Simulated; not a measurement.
An input (plane waves, PAW) for MgNi3C that has something wrong with it:

```yaml
crystal:
  lattice:
    - [3.7973828903, 0.0, 0.0]
    - [0.0, 3.7768206201, 0.0]
    - [0.0, 0.0, 3.7768206201]
  atoms:
    - { symbol: Mg, position: [0.0, 0.0, 0.0] }
    - { symbol: Ni, position: [0.0, 0.5, 0.5], spin: -0.8 }
    - { symbol: Ni, position: [0.5, 0.0, 0.5], spin: 0.8 }
    - { symbol: Ni, position: [0.5, 0.5, 0.0], spin: 0.8 }
    - { symbol: C, position: [0.5, 0.5, 0.5] }
basis:
  ecutwfc: 500
  ecutrho_ratio: 4
kpoints:
  mp_grid: { grid: [8, 8, 8] }
hamiltonian:
  xc: r2scan
scf:
  occupations: { method: gaussian, width: 2.0 }
  max_iter: 60
output:
  forces: true
  stress: true
magnetization:
  spin_polarized: true
```

Launched as:
```sh
dft run input.yaml --threads 4 --pin off --max-ram 7168MiB --backend cpu --events-out ev --progress --plain --runs-dir out
```

What the program printed:

```
SCF iter   1: F=—  HF=-19714.326793 eV  |F-HF|=—  |Δ(HF+E_count)|=         —  Δρ=5.61e-2 (↑5.61e-2 ↓5.03e-2)  dr2=4.21e0  dr2_τ=1.14e-1  dr2_m=8.27e-2  M=0.572 μB ∫|m|=1.929 μB  β_m=1.00  ethr=3.10e-3  ⟨swp⟩=7.2  Hψ=27850  notcnv=0
Mixer restart at iter 1: flushing history
SCF iter   2: F=—  HF=-19713.533161 eV  |F-HF|=—  |Δ(HF+E_count)|=   7.94e-1  Δρ=2.63e-2 (↑2.42e-2 ↓2.63e-2)  dr2=7.25e-1  dr2_τ=1.21e-2  dr2_m=2.31e-2  M=0.495 μB ∫|m|=1.754 μB  β_m=1.00  ethr=3.10e-3  ⟨swp⟩=2.4  Hψ=11807  notcnv=0  κ⁻¹=1.0e0(r=1)
SCF iter   3: F=—  HF=-19714.688117 eV  |F-HF|=—  |Δ(HF+E_count)|=    1.15e0  Δρ=2.20e-2 (↑1.93e-2 ↓2.20e-2)  dr2=4.89e-1  dr2_τ=3.74e-3  dr2_m=2.18e-2  M=0.447 μB ∫|m|=1.606 μB  β_m=1.00  ethr=1.07e-3  ⟨swp⟩=1.0  Hψ=8743  notcnv=0  κ⁻¹=1.6e-2(r=2)
SCF iter   4: F=—  HF=-19716.503338 eV  |F-HF|=—  |Δ(HF+E_count)|=    1.82e0  Δρ=1.58e-2 (↑1.28e-2 ↓1.58e-2)  dr2=3.46e-1  dr2_τ=6.68e-4  dr2_m=1.52e-2  M=0.345 μB ∫|m|=1.254 μB  β_m=1.00  ethr=7.18e-4  ⟨swp⟩=2.0  Hψ=10420  notcnv=0  κ⁻¹=1.5e-3(r=3)
SCF iter   5: F=—  HF=-19717.081823 eV  |F-HF|=—  |Δ(HF+E_count)|=   5.78e-1  Δρ=8.76e-3 (↑7.08e-3 ↓8.76e-3)  dr2=1.61e-1  dr2_τ=2.57e-4  dr2_m=7.13e-3  M=0.255 μB ∫|m|=0.914 μB  β_m=1.00  ethr=5.08e-4  ⟨swp⟩=2.0  Hψ=10425  notcnv=0  defer=1  κ⁻¹=3.9e-4(r=4)
SCF iter   6: F=—  HF=-19717.137476 eV  |F-HF|=—  |Δ(HF+E_count)|=         —  Δρ=1.17e-2 (↑1.17e-2 ↓8.95e-3)  dr2=4.60e-2  dr2_τ=2.64e-4  dr2_m=3.46e-2  M=0.063 μB ∫|m|=0.233 μB  β_m=0.59  ethr=2.36e-4  ⟨swp⟩=2.0  Hψ=10488  notcnv=0  defer=14
Mixer restart at iter 6: flushing history
...
SCF iter  18: F=—  HF=-19717.276748 eV  |F-HF|=—  |Δ(HF+E_count)|=   2.90e-6  Δρ=6.61e-6 (↑3.32e-6 ↓6.61e-6)  dr2=1.40e-8  dr2_τ=1.66e-10  dr2_m=7.44e-9  M= 0.000 μB ∫|m|=0.001 μB  β_m=0.54  ethr=8.95e-11  ⟨swp⟩=2.1  Hψ=12951  notcnv=0  defer=5  κ⁻¹=7.0e-6(r=8)
SCF iter  19: F=—  HF=-19717.276748 eV  |F-HF|=—  |Δ(HF+E_count)|=   4.46e-7  Δρ=2.74e-6 (↑1.75e-6 ↓2.74e-6)  dr2=3.22e-9  dr2_τ=3.15e-11  dr2_m=1.53e-9  M= 0.000 μB ∫|m|=0.000 μB  β_m=1.00  ethr=2.06e-11  ⟨swp⟩=2.2  Hψ=13035  notcnv=0  defer=5  κ⁻¹=1.2e-6(r=8)
SCF iter  20: F=—  HF=-19717.276748 eV  |F-HF|=—  |Δ(HF+E_count)|=   3.95e-8  Δρ=1.48e-6 (↑1.48e-6 ↓1.16e-6)  dr2=1.08e-9  dr2_τ=7.26e-12  dr2_m=3.70e-10  M= 0.000 μB ∫|m|=0.000 μB  β_m=0.70  ethr=4.73e-12  ⟨swp⟩=2.0  Hψ=12863  notcnv=0  defer=5  κ⁻¹=1.2e-6(r=8)
SCF iter  21: F=-19717.276748 eV  HF=-19717.276748 eV  |F-HF|=9.97e-10  |Δ(HF+E_count)|=   1.04e-8  Δρ=1.66e-6 (↑1.09e-6 ↓1.66e-6)  dr2=2.71e-9  dr2_τ=5.15e-12  dr2_m=6.37e-11  M= 0.000 μB ∫|m|=0.000 μB  ethr=1.59e-12  ⟨swp⟩=2.1  Hψ=25069  notcnv=0
```

```
SCF 1 converged in 21 iterations: F = -19717.276748 eV  dr2 = 2.71e-9
SCF converged after 21 iterations
Magnetization:  0.0000 μB (34.0000 up, 34.0000 down)
Absolute magnetization: 0.0000 μB (∫|ρ↑−ρ↓|, with the PAW one-centre terms)
Per-site moments (μB) at R_I (Å): [(0.00000, 1.10163), (0.00000, 0.78321), (-0.00001, 0.77897), (-0.00001, 0.77897), (0.00000, 0.77897)]
Free energy (F): -19717.276748 eV
E sigma→0 (E₀):  -19714.610102 eV
Entropy (-TS):   -5.333292 eV (-1066.658 meV/atom)
Fermi energy:    15.301462 eV
--- Forces (eV/Å), atoms counted from 1 ---
  atom   1  Mg     0.00000000     0.00000000     0.00000000
  atom   2  Ni     0.00000000     0.00000000     0.00000000
  atom   3  Ni     0.00000000     0.00000000     0.00000000
  atom   4  Ni     0.00000000     0.00000000     0.00000000
  atom   5  C      0.00000000     0.00000000     0.00000000
--- Stress (GPa, compression-positive) ---
        8.169822       0.000000       0.000000
        0.000000       9.596183       0.000000
        0.000000       0.000000       9.596183
  P = ⅓ Tr σ = 9.1207 GPa (91.207 kbar)
```

What is wrong with it?

A smearing of electronvolts. Against the sound input: scf.occupations: {"method": "gaussian", "width": 0.05} → {"method": "gaussian", "width": 2.0} (the cap on iterations is only a precaution).

The run converged all the same; its pressure of 9 GPa shows the fault against the sound run's. Its energy lies -23 meV/atom from the sound one. Cost: 71 s on 4 threads of Arm Neoverse V2 (shared host), peak memory 0.93 GiB. The run before the change (r²SCAN, 500 eV, 8×8×8 mesh) gave:

| run | P (GPa) | gap on the mesh (eV) | cell moment (μB) | largest force component (eV/Å) |
| --- | --- | --- | --- | --- |
| sound | 0.0 | metal | 0.39 | 0.000 |
| spoiled | 9.1 | metal | 0.00 | 0.000 |

The two runs also differ in their start: the sound one had the moments 0.00, -0.07, 0.23, 0.23, 0.00 μB typed, and went on from the state of an earlier run.

The chain of runs began from a cell as deposited in COD, expanded in volume.

Of that run: The run wasn't fully tested for a lower electronic state. So small a moment in a metal hangs on mesh and smearing, and semilocal functionals can overstate it, so the real crystal may have none.
